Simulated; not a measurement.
Working through the D3 and D4 dispersion energy of MgCdTe2, space group I-42d

Program: an electronic-structure code, Python API.

The cells in order, each with its output:

```python
import dft
import numpy as np
```

```python
vectors0 = np.array([
    [-3.2563325, 3.2563325, 6.52149714],
    [3.2563325, -3.2563325, 6.52149714],
    [3.2563325, 3.2563325, -6.52149714],
])
sites = [
    ("Mg", [0.75, 0.25, 0.5]),
    ("Mg", [0.0, 0.0, 0.0]),
    ("Cd", [0.25, 0.75, 0.5]),
    ("Cd", [0.5, 0.5, 0.0]),
    ("Te", [0.63079052, 0.625, 0.50579052]),
    ("Te", [0.11920948, 0.125, 0.49420948]),
    ("Te", [0.875, 0.36920948, 0.99420948]),
    ("Te", [0.375, 0.88079052, 0.00579052]),
]


def crystal_on(cell):
    crystal = dft.Crystal(lattice=dft.Lattice.of(cell))
    for symbol, position in sites:
        crystal = crystal.atom(symbol, position)
    return crystal
```

```python
atoms = [(site[0], site[1]) for site in sites]
print("dispersion energy and pressure at linear scale factors", (0.98, 1.0, 1.02))
for functional in (dft.Functional.PBE0, dft.Functional.HSE06):
    for method in ("d3bj", "d4"):
        damping = dft.dispersion_damping(method=method, xc=functional)
        line = []
        for scale in (0.98, 1.0, 1.02):
            term = dft.pairwise_dispersion(vectors=(vectors0 * scale).tolist(), atoms=atoms, damping=damping, periodic=(True, True, True))
            line.append(f"{term.energy_ev / len(atoms):.4f} eV/atom, {np.trace(term.stress_gpa) / 3:.2f} GPa")
        print(functional.value, method, "|", " | ".join(line))
print("charges of the D4 model in the last cell:", np.round(term.partial_charges_e, 3))
```

    dispersion energy and pressure at linear scale factors (0.98, 1.0, 1.02)
    pbe0 d3bj | -0.3670 eV/atom, -2.06 GPa | -0.3422 eV/atom, -1.84 GPa | -0.3193 eV/atom, -1.64 GPa
    pbe0 d4 | -0.3096 eV/atom, -1.69 GPa | -0.2893 eV/atom, -1.51 GPa | -0.2704 eV/atom, -1.36 GPa
    hse06 d3bj | -0.4368 eV/atom, -2.35 GPa | -0.4085 eV/atom, -2.11 GPa | -0.3821 eV/atom, -1.89 GPa
    hse06 d4 | -0.3061 eV/atom, -1.66 GPa | -0.2861 eV/atom, -1.49 GPa | -0.2675 eV/atom, -1.34 GPa
    charges of the D4 model in the last cell: [ 0.579  0.579  0.283  0.283 -0.431 -0.431 -0.431 -0.431]

The structure comes from a database and needn't be a stable phase.

The run behind this (8 atoms in its input) took 1 s of wall time on one thread of AMD EPYC 7R43 (Zen 3). The host was shared, so the time is rough. The program was a development build.
